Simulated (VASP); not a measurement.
**From an unnamed-code input to VASP: TaAlO$_{4}$ (database structure)**

Unnamed-code input

```yaml
crystal:
  lattice:
    - [3.1898227535, -3.2479977847, 0.0]
    - [3.1898227535, 3.2479977847, 0.0]
    - [0.0, 0.0, 2.9871339751]
  atoms:
    - { symbol: Ta, position: [0.0, 0.0, 0.0] }
    - { symbol: Al, position: [0.5, 0.5, 0.5] }
    - { symbol: O, position: [0.6917307821, 0.6917307821, 0.0] }
    - { symbol: O, position: [0.7986433615, 0.2013566385, 0.5] }
    - { symbol: O, position: [0.2013566385, 0.7986433615, 0.5] }
    - { symbol: O, position: [0.3082692179, 0.3082692179, 0.0] }
kpoints:
  mp_grid: { grid: [6, 6, 8] }
  band_path:
    path:
      - [0.0, 0.0, 0.0]
      - [-0.5, 0.5, 0.0]
      - [-0.4911246794, 0.5088753206, 0.0]
      - [0.4911246794, 0.4911246794, 0.0]
      - [0.0, 0.0, 0.5]
      - [0.4911246794, 0.4911246794, 0.5]
      - [-0.4911246794, 0.5088753206, 0.5]
      - [-0.5, 0.5, 0.5]
      - [0.0, 0.5, 0.0]
    npoints: 1
hamiltonian:
  xc: pbe
scf:
  occupations: { method: fermi_dirac, width: 0.02 }
  n_extra_bands: 5
output:
  forces: true
  stress: true
  eigenvalues: true
```

**Question.** Write VASP inputs for this cell and level of theory.

**Answer.** 

INCAR

```
GGA = PE
LWAVE = .FALSE.
NBANDS = 28
EDIFF = 1E-7
ISIF = 2
LCHARG = .TRUE.
LELF = .TRUE.
LASPH = .TRUE.
PREC = Accurate
SIGMA = 0.02
NSW = 0
ISMEAR = -1
LREAL = .FALSE.
ENCUT = 520
NELM = 120
IBRION = -1
```

KPOINTS

```
KPOINTS created by Atomic Simulation Environment
0
Gamma
6 6 8
0 0 0
```

KPOINTS_OPT

```
special points
9
Reciprocal
0.0000000000 0.0000000000 0.0000000000 1
-0.5000000000 0.5000000000 0.0000000000 1
-0.4911246794 0.5088753206 0.0000000000 1
0.4911246794 0.4911246794 0.0000000000 1
0.0000000000 0.0000000000 0.5000000000 1
0.4911246794 0.4911246794 0.5000000000 1
-0.4911246794 0.5088753206 0.5000000000 1
-0.5000000000 0.5000000000 0.5000000000 1
0.0000000000 0.5000000000 0.0000000000 1
```

POSCAR

```
Ta Al O
 1.0000000000000000
     3.1898227535015589   -3.2479977847390660    0.0000000000000000
     3.1898227535015589    3.2479977847390660    0.0000000000000000
     0.0000000000000000    0.0000000000000000    2.9871339751041410
 Ta  Al  O
   1   1   4
Cartesian
  0.0000000000000000 -0.0000000000000000  0.0000000000000000
  3.1898227535015589  0.0000000000000000  1.4935669875520703
  4.4129971757621931 -0.0000000000000001  0.0000000000000000
  3.1898227535015589 -1.9399859530817198  1.4935669875520703
  3.1898227535015589  1.9399859530817196  1.4935669875520703
  1.9666483312409233  0.0000000000000001  0.0000000000000000
```

VASP ran with the recommended PBE PAW datasets (38 valence electrons in the cell). Other inputs would serve too.

```csv
,unnamed code,VASP
gap between bands v and c,1.97 eV,1.92 eV
least direct gap,1.97 eV,1.92 eV
pressure,6.6 GPa,7.2 GPa
largest force,0.17 eV/Å,0.27 eV/Å
```

The two codes use different PAW datasets and cutoffs. VASP's cell holds 38 valence electrons and the unnamed code's 40. The unnamed code's stress includes a Pulay correction; VASP's doesn't.

The PBE single point behind this (6 atoms in its input) needed 1.9 min of wall time on one MPI rank of Intel Xeon Platinum 8488C. Command: `mpirun -np 1 vasp_std`. The host was shared with other jobs.
